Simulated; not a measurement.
A series in volume per atom on LiPt

Periodic Kohn-Sham DFT of a crystal at fixed atoms; pressure and stress are positive in compression; the energy is the free energy less that of spherical unpolarised free atoms; site moments are those in the method's own spheres, positive along +z. The results are calculated, by an electronic-structure code.

Cell of the first row (space group P-6m2, No. 187):
```
LiPt
1.0
      2.6723     0.0000     0.0000
     -1.3362     2.3143     0.0000
      0.0000     0.0000     4.1397
Li Pt
1 1
Direct
  0.00000 0.00000 0.50000
  0.66667 0.33333 0.00000
```

Settings of every row: method all-electron PAW; functional PBEsol; relativity scalar; k mesh 17x17x10; filling fermi-dirac; smearing width 0.03 eV; nucleus gaussian.

Atom start moment: 0 on all atoms.

Limits: no spin-orbit coupling on heavy atoms.

```
row  volume per atom (Å³)  pressure (GPa)
  1                12.801           7.717
  2                13.073           4.209
  3                13.346               ?
  4                13.482          -0.297
  5                13.618          -1.626
  6                13.754          -2.876
  7                13.891           -4.05
  8                14.163           -6.19
  9                14.435          -8.079
```

Question: what pressure should row 3 give?

Worked fit of pressure. Take u = (V_r/V)^(2/3) − 1 with V_r = 13.686 Å³ an atom, which is twice the finite (Eulerian) strain; such expansions in the strain, on which the Birch-Murnaghan equation of state is built, carry the rest volume and the bulk modulus. The shown rows have u = 0.04557, 0.03102, 0.01006, 0.00333, -0.0033, -0.00986, -0.02258, -0.0349. Least squares give pressure = −2.259 + 187.994 × u + 638.17 × u² + 872 × u³ GPa; a parabola predicts inner rows, each left out in turn, worse (root mean square 0.014 against 0.0055 GPa). The rows lie off it by 0.001, -0.004, 0.005, 0.000, -0.004, 0.001, -0.001, 0.001 (root mean square 0.0028 GPa). The pressure vanishes at u = 0.0116, or V = 13.45 Å³ an atom, and there the bulk modulus at fixed shape and fractions is B = −V dP/dV = (2/3)(1 + u) dP/du = 137 GPa. Letting shape and atoms relax would as a rule lower it, by much in layered, chain or molecular crystals. The withheld row has u = 0.01691, so the fit gives −2.259 + 187.994 × (0.01691) + 638.17 × (0.01691)² + 872 × (0.01691)³ = 1.107 GPa.

The calculation gave 1.114 GPa. The fit lies 0.007 GPa (0.044 % of the column's range) below it; its largest miss of a shown row is 0.005 GPa.

Timing: 9 timed runs behind this (inputs of 2 atoms) took 30 to 45 s of wall time each (median 38 s), on one thread of various Arm Neoverse and Intel Xeon processors. Launch command: `dft run input.yaml --threads 1 --pin off --max-ram 3072MiB --backend cpu --events-out ev --progress --plain --runs-dir out`. The hosts were shared, so the times are rough. The program was a development build.
